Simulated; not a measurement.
**What a change of settings does to a run on In2Au**

The geometry is COD entry 9009001, unchecked; take it as a test cell.

First run: DFT, PBE, PAW with the program's default frozen-core files, scalar-relativistic.

Command: `dft run input.yaml --threads 1 --pin off --max-ram 4096MiB --backend cpu --events-out ev --progress --plain --runs-dir out` The run took 25 s on 1 thread of Arm Neoverse V2, with other jobs on the host, peak memory 0.45 GiB.

```yaml
crystal:
  lattice:
    - [0.0, 3.251, 3.251]
    - [3.251, 0.0, 3.251]
    - [3.251, 3.251, 0.0]
  atoms:
    - { symbol: In, position: [0.25, 0.25, 0.25] }
    - { symbol: In, position: [0.75, 0.75, 0.75] }
    - { symbol: Au, position: [0.0, 0.0, 0.0] }
kpoints:
  mp_grid: { grid: [10, 10, 10] }
  band_path:
    path:
      - [0.0, 0.0, 0.0]
      - [0.5, 0.0, 0.5]
      - [0.625, 0.25, 0.625]
      - [0.375, 0.375, 0.75]
      - [0.0, 0.0, 0.0]
      - [0.5, 0.5, 0.5]
      - [0.5, 0.25, 0.75]
      - [0.5, 0.0, 0.5]
    npoints: 14
scf:
  occupations: { method: fermi_dirac, width: 0.05 }
hamiltonian:
  xc: pbe
  pseudopotentials: { kind: paw }
output:
  forces: true
  stress: true
  eigenvalues: true
  efg: { contact_densities: true }
  populations: true
  bader: true
  dos: { projected: true, de: 0.2, e_range: [-14, 8] }
  write_density: true
  write_potential: true
  elf: true
  volumetric_format: npy
```

Result: converged; pressure 5.63 GPa; 6 SCF iterations.

No spin–orbit coupling, which matters for the heavy atoms here.

The input is then changed:

```diff
@@ -22,5 +22,7 @@
     npoints: 14
 scf:
-  occupations: { method: fermi_dirac, width: 0.05 }
+  occupations: { method: tetrahedron_uncorrected }
+  n_extra_bands: 8
+  convergence: { dr2_threshold: 0.0001 }
 hamiltonian:
   xc: pbe
@@ -32,6 +34,4 @@
   efg: { contact_densities: true }
   populations: true
-  bader: true
-  dos: { projected: true, de: 0.2, e_range: [-14, 8] }
   write_density: true
   write_potential: true
```

(1) Predict the outcome of the changed run.

Answers

(1) It converged; energy at zero smearing +30.9 meV/atom from the first run; pressure 5.99 GPa; 6 SCF iterations.
